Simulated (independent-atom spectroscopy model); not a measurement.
# Co₄N: electron backscattering and penetration

Material: Co₄N, density 8.124 g/cm³ (from a DFT-relaxed cell). Monte Carlo simulation with 6000 electron tracks, free-atom Dirac elastic cross sections and the Joy-Luo stopping power; no straggling, secondaries or channelling.

Input settings:

```yaml
task: "sem"
elements: ["Co", "N"]
counts: [4, 1]
density: 8.124   # g/cm^3
beam_energy: [5, 7, 30]   # keV
tilt: 45   # deg
```

Beam tilt 45° from the normal.

```csv
beam (keV),backscatter coefficient,mean exit energy / beam energy,depth holding 99 % of tracks (nm),median deposition depth (nm),radius holding 90 % of exits (nm)
5,0.38,0.71,110,30,68
7,0.39,0.72,180,52,120
30,0.38,0.72,2100,590,1300
```

Run: 1.0 s of CPU time on 1 thread of Intel(R) Xeon(R) Processor @ 2.60GHz (shared host), peak memory 0.87 GiB.
